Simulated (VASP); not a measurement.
# ScC (Fm-3m) in VASP: a series of runs, part 2 of 2

VASP 6.6.1. Earlier steps stand in the parts before.

**5. Single point, PBE**

The input, INCAR:

```
SYSTEM = ScC
  PREC = Accurate
  ENCUT = 500
  EDIFF = 1E-7
  ISMEAR = 0
  SIGMA = 0.02
  LREAL = .False.
  LASPH = .True.
  NELM = 80
  ALGO = Normal
  ISIF = 2
  LWAVE = .False.
  LCHARG = .True.
  GGA = PE
  LELF = .True.
  LVHAR = .True.
```

The input, KPOINTS:

```
Automatic mesh
0
Gamma
  5 5 5
  0 0 0
```

The input, POSCAR:

```
ScC
1.0
    0.0000000000      2.3428730000      2.3428730000
    2.3428730000      0.0000000000      2.3428730000
    2.3428730000      2.3428730000      0.0000000000
Sc C
1 1
Direct
    0.0000000000      0.0000000000      0.0000000000
    0.5000000000      0.5000000000      0.5000000000
```

Potentials or basis: VASP PAW PBE potentials, release 64 (Sc_sv_GW, C_GW).

Run with:

```sh
> cat potpaw_PBE.64/Sc_sv_GW/POTCAR potpaw_PBE.64/C_GW/POTCAR > POTCAR
> mpirun -np 1 vasp_std > vasp.out
```

OUTCAR:

```text
SYSTEM = ScC
   PREC = Accurate
   ENCUT = 500
   EDIFF = 1E-7
   ISMEAR = 0
   LREAL = .False.
   LASPH = .True.
   NELM = 80
   ISIF = 2
   GGA = PE

 ion  position               nearest neighbor table
   1  0.000  0.000  0.000-   2 2.34   2 2.34   2 2.34   2 2.34   2 2.34   2 2.34
   2  0.500  0.500  0.500-   1 2.34   1 2.34   1 2.34   1 2.34   1 2.34   1 2.34

  LATTYP: Found a face centered cubic cell.
 ALAT       =     4.6857460000

  Lattice vectors:

 A1 = (   0.0000000000,   2.3428730000,   2.3428730000)
 A2 = (   2.3428730000,   0.0000000000,   2.3428730000)
[... 310 lines left out ...]

  FORCE on cell =-STRESS in cart. coord.  units (eV):
  Direction    XX          YY          ZZ          XY          YZ          ZX
  --------------------------------------------------------------------------------------
  -------------------------------------------------------------------------------------
  Total       -0.1605136     -0.1605136     -0.1605136      0.0000000      0.0000000      0.0000000
  in kB       -9.9987606     -9.9987606     -9.9987606      0.0000000      0.0000000      0.0000000
  external PRESSURE =      -9.9987606 kB  Pullay stress =       0.0000000 kB

 VOLUME and BASIS-vectors are now :
 -----------------------------------------------------------------------------
  energy-cutoff  :      500.00
  volume of cell :       25.72
      direct lattice vectors                 reciprocal lattice vectors
     0.000000000  2.342873000  2.342873000    -0.213413190  0.213413190  0.213413190
     2.342873000  0.000000000  2.342873000     0.213413190 -0.213413190  0.213413190
     2.342873000  2.342873000  0.000000000     0.213413190  0.213413190 -0.213413190

 POSITION                                       TOTAL-FORCE (eV/Angst)
 -----------------------------------------------------------------------------------
      0.00000      0.00000      0.00000        -0.000000     -0.000000      0.000000
      2.34287      2.34287      2.34287         0.000000      0.000000     -0.000000
 -----------------------------------------------------------------------------------
    total drift:                                0.000000     -0.000000     -0.000000

  FREE ENERGIE OF THE ION-ELECTRON SYSTEM (eV)
  ---------------------------------------------------
  free  energy   TOTEN  =       -18.2596800458 eV

  energy  without entropy=      -18.2577574884  energy(sigma->0) =      -18.25871877
```

OSZICAR:

```text
N       E                     dE             d eps       ncg     rms          rms(c)
DAV:   1     0.128131378264E+03    0.12813E+03   -0.74375E+03   274   0.136E+03
DAV:   2    -0.133189902203E+02   -0.14145E+03   -0.13185E+03   376   0.568E+02
DAV:   3    -0.226703601610E+02   -0.93514E+01   -0.91380E+01   384   0.181E+02
DAV:   4    -0.228514367912E+02   -0.18108E+00   -0.17920E+00   352   0.173E+01
DAV:   5    -0.228575996672E+02   -0.61629E-02   -0.61471E-02   368   0.261E+00    0.971E+00
DAV:   6    -0.183297394508E+02    0.45279E+01   -0.18743E+01   416   0.498E+01    0.270E+00
DAV:   7    -0.182907820164E+02    0.38957E-01   -0.43329E-01   352   0.778E+00    0.170E+00
DAV:   8    -0.182629648102E+02    0.27817E-01   -0.17012E-01   349   0.522E+00    0.356E-01
DAV:   9    -0.182602332254E+02    0.27316E-02   -0.32947E-02   424   0.141E+00    0.212E-01
DAV:  10    -0.182597908467E+02    0.44238E-03   -0.71552E-03   416   0.153E+00    0.598E-02
DAV:  11    -0.182597958410E+02   -0.49943E-05   -0.22834E-03   432   0.795E-01    0.530E-02
DAV:  12    -0.182596808538E+02    0.11499E-03   -0.61202E-04   424   0.394E-01    0.510E-03
DAV:  13    -0.182596800289E+02    0.82490E-06   -0.89536E-06   416   0.459E-02    0.515E-04
DAV:  14    -0.182596800458E+02   -0.16999E-07   -0.20289E-07   328   0.634E-03
   1 F= -.18259680E+02 E0= -.18258719E+02  d E =-.192256E-02
```

stdout:

```text
POSCAR found type information on POSCAR ScC
 POSCAR found :  2 types and       2 ions
 scaLAPACK will be used
 LDA part: xc-table for (Slater+PW92), standard interpolation
 POSCAR, INCAR and KPOINTS ok, starting setup
 FFT: planning ... GRIDC
 FFT: planning ... GRID_SOFT
 FFT: planning ... GRID
 WAVECAR not read
 entering main loop
```

It took 20 s on 1 thread of Intel Xeon Platinum 8175M at 2.50GHz (Skylake/Cascade Lake), shared host; peak memory 0.14 GiB.

What came out:

| Item | Value |
| --- | --- |
| Free energy | -18.2597 eV |
| Pressure | -1.0 GPa |
| Band gap on the k mesh | none (metal or under the smearing width) |

Caveat: the k mesh is coarse (spacing up to 0.46 Å⁻¹), so the values aren't converged; the cutoff is under 1.25 times the usual one of these potentials, so pressure, stress and relaxed cells hold a basis-set (Pulay) error.

**6. Single point, PBE**

The input, INCAR:

```
PREC     = Accurate       # precision mode
ENCUT    = 450            # plane-wave cutoff, eV
EDIFF    = 1E-6           # SCF threshold, eV
ISMEAR   = 0              # smearing method
SIGMA    = 0.02           # smearing width, eV
LREAL    = False          # projectors in reciprocal space
LASPH    = True           # aspherical terms in the spheres
NELM     = 80             # most SCF steps
ALGO     = Fast           # electronic algorithm
ISIF     = 2              # what is computed and relaxed
LWAVE    = False          # write WAVECAR
LCHARG   = True           # write CHGCAR
GGA      = PE             # functional
LELF     = True           # ELF
LVHAR    = True         
NBANDS   = 14             # bands
```

The input, KPOINTS:

```
regular mesh
0
Gamma
  5 5 5
```

POSCAR is that of step 5.

Potentials or basis: VASP PAW PBE potentials, release 64 (Sc_sv_GW, C_GW).

Run with:

```sh
> cat potpaw_PBE.64/Sc_sv_GW/POTCAR potpaw_PBE.64/C_GW/POTCAR > POTCAR
> mpirun -np 1 vasp_std > vasp.out
```

It took 7 s on 1 thread of Intel Xeon 6975P-C (Granite Rapids), shared host; peak memory 0.14 GiB.

Results (log left out):

| Quantity | Value |
| --- | --- |
| Free energy | -18.2545 eV |
| Band gap on the k mesh | none (metal or under the smearing width) |

Levels at points of the mesh, in eV from the Fermi level:
| k point | band 5 | band 6 | band 7 | band 8 | band 9 | band 10 |
| --- | --- | --- | --- | --- | --- | --- |
| (0.00, 0.00, 0.00) | -10.30 | 2.09 | 2.09 | 2.09 | 3.04 | 3.04 |

Caveat: the k mesh is coarse (spacing up to 0.46 Å⁻¹), so the values aren't converged; the cutoff is under 1.25 times the usual one of these potentials, so pressure, stress and relaxed cells hold a basis-set (Pulay) error.

**7. For comparison**

An earlier run on the cell as given: functional PBE; potentials or basis VASP PAW PBE potentials, release 64 (Sc_sv, C); cutoff 520 eV; k mesh 10 × 10 × 10; occupations fermi-dirac, width 0.05 eV; no spin polarisation.

- Pressure: 0.0 GPa
- Band gap on the k mesh: none (metal or under the smearing width)

**8. The runs side by side**

```tsv
potentials or basis	k mesh	cutoff (eV)	smearing	mesh quality	gap on the mesh (eV)	pressure (GPa)
VASP PAW PBE potentials, release 64 (Sc_sv_GW, C_GW)	4 × 4 × 4	450	gaussian 0.02 eV	coarse	none	-
VASP PAW PBE potentials, release 64 (Sc_sv_GW, C_GW)	6 × 6 × 6	500	gaussian 0.02 eV	coarse	none	-1.4
VASP PAW PBE potentials, release 64 (Sc_sv_GW, C_GW)	5 × 5 × 5	500	gaussian 0.02 eV	coarse	none	-1.0
VASP PAW PBE potentials, release 64 (Sc_sv_GW, C_GW)	5 × 5 × 5	450	gaussian 0.02 eV	coarse	none	-
VASP PAW PBE potentials, release 64 (Sc_sv, C)	10 × 10 × 10	520	fermi-dirac 0.05 eV	not flagged	none	0.0
```

Alike in all rows: task single point; level PBE; no spin polarisation; cell as given.

Caveats: some runs use coarse meshes; the cutoff is under 1.25 times the usual one of these potentials, so pressure, stress and relaxed cells hold a basis-set (Pulay) error (some runs).

Total energies depend on the potentials used, so only differences within one code and one set of settings carry meaning.
